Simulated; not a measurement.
# Relaxing an invented Ti3AlC2 structure

These are results of DFT PBE, scalar-relativistic, plane waves, PAW, not measurements. Cutoff 420 eV, Gaussian smearing, Γ-centred meshes. Cell and atoms relax first on a coarse mesh and then on a finer one. In between, the cell is made exact in the group found at 0.06 Å. In metals the finer mesh still leaves noise of several meV/atom or more. The steps can't lower the symmetry of their start. No spin polarisation in the relaxation; trial moments died out in a coarse test.

A trial structure of Ti3AlC2 was built thus: random cell by space group and Wyckoff sites (R-3m, No. 166). Its size is a rough estimate.

```cif
data_structure
_symmetry_space_group_name_H-M 'R-3m:H'
_symmetry_Int_Tables_number 166
_cell_length_a 5.6687
_cell_length_b 5.6687
_cell_length_c 10.5702
_cell_angle_alpha 90.000
_cell_angle_beta 90.000
_cell_angle_gamma 120.000
_cell_volume 294.16
loop_
_atom_site_label
_atom_site_type_symbol
_atom_site_symmetry_multiplicity
_atom_site_Wyckoff_symbol
_atom_site_fract_x
_atom_site_fract_y
_atom_site_fract_z
_atom_site_occupancy
Ti1 Ti 9 e 0.16667 0.33333 0.33333 1
Al1 Al 3 b 0.33333 0.66667 0.16667 1
C1 C 6 c 0.33333 0.66667 0.57807 1
```

Energies over the elements count from the elements' standard structures at the same level, with no fitted energy shifts.

Question: What does it relax into?

Answer: The symmetry stays R-3m (No. 166). The volume per atom stays near 16.4 Å³. The shortest distance goes from 1.87 Å (C–C) to 1.39 Å (C–C). The ratio c/a of the conventional cell changes by a factor of 1.74. The energy falls by about 0.73 eV/atom (the start's value is from the coarse mesh). Conventional cell: a = 4.718 Å, c = 15.329 Å. Around Ti lie 4 Ti at 2.36 Å, 4 C at 2.46 Å and 2 Al at 2.90 Å; Al is surrounded by 6 Ti at 2.90 Å and 6 C at 3.30 Å; C is surrounded by 1 C at 1.39 Å, 6 Ti at 2.46 Å and 3 Al at 3.30 Å.

```cif
data_structure
_symmetry_space_group_name_H-M 'P 1'
_symmetry_Int_Tables_number 1
_cell_length_a 5.7902
_cell_length_b 5.7902
_cell_length_c 5.7902
_cell_angle_alpha 48.083
_cell_angle_beta 48.083
_cell_angle_gamma 48.083
_cell_volume 98.49
loop_
_atom_site_label
_atom_site_type_symbol
_atom_site_fract_x
_atom_site_fract_y
_atom_site_fract_z
_atom_site_occupancy
Ti1 Ti 0.50000 0.50000 0.00000 1
Ti2 Ti 0.00000 0.50000 0.50000 1
Ti3 Ti 0.50000 0.00000 0.50000 1
Al1 Al 0.50000 0.50000 0.50000 1
C1 C 0.95477 0.95477 0.95477 1
C2 C 0.04523 0.04523 0.04523 1
```

Question: Give its energy and gap.

Answer:

| Quantity | Value |
| --- | --- |
| Energy over the elements | +0.90 eV/atom |
| Gap on the 12×12×12 mesh of the 6-atom cell | 0 eV (a metal) |

It can't be a ground state, since the elements alone are lower.

The last run used Gaussian smearing of 0.10 eV. The reference form of C is held partly by dispersion forces, which this level lacks. A structure relaxed within its symmetry needn't be a true minimum. In all, the 3 runs took 5.9 min on 1 thread of Arm Neoverse V2, on a shared host. Another cell of Ti3AlC2 relaxed alike, in P6_3/mmc (a cell as deposited in COD), lies 1.68 eV/atom lower, so this cell isn't the stable form at this level.
